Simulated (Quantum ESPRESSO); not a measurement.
**PdPt under changes of volume**

One of the cells (15.117 Å³/atom); the others are scaled copies at fixed shape and fractional positions:

```xyz
2
Lattice="1.3834 0.7987 4.5604 -1.3834 0.7987 4.5604 0.0000 -1.5974 4.5604" Properties=species:S:1:pos:R:3 pbc="T T T"
Pt    0.0000    0.0000    6.8406
Pd    0.0000    0.0000    0.0000
```

The cell comes from a database or a generator and needn't be the stable form of this composition.

| Quantity | Value |
| --- | --- |
| Program | Quantum ESPRESSO 7.5 |
| Functional | PBE |
| Potentials or basis | SSSP 1.3 efficiency PBE |
| Cutoff | 816 eV |
| Density cutoff | 5987 eV |
| k mesh | 11 × 11 × 11 |
| Occupations | fermi-dirac, width 0.05 eV |
| Spin | no spin polarisation |

```csv
volume (Å³/atom),energy over the lowest point (meV/atom),pressure (GPa)
14.210,?,?
14.512,37.10,14.3
14.814,15.16,8.7
15.117,3.21,3.8
15.419,0.00,-0.6
15.721,4.46,-4.4
16.024,15.66,-7.7
```

What does the run at 14.210 Å³/atom give?

Energy over the lowest point 70.39 meV/atom; pressure 20.7 GPa.

Worked out: A Birch-Murnaghan fit of order 3 (a polynomial in V^(-2/3)) to the other rows has its minimum at 15.39 Å³/atom with B0 = V·E''(V) = 209 GPa and B' = 5.8 at fixed shape and positions, which overstates the stiffness. It gives 70.40 meV/atom at 14.210 Å³/atom, against the run's 70.39, and -dE/dV = 21.0 GPa, against 20.7.

Energies are extrapolated to zero smearing.

Timing: 7 timed runs behind this (PBE single point; inputs of 2 atoms) took 1.7 to 1.8 min of wall time each (median 1.8 min), on 2 MPI ranks of Arm Neoverse V2. Launch command: `OMP_NUM_THREADS=1 mpirun -n 2 pw.x -nk 2 -in pw.in > pw.out`. The hosts were shared, so the times are rough.
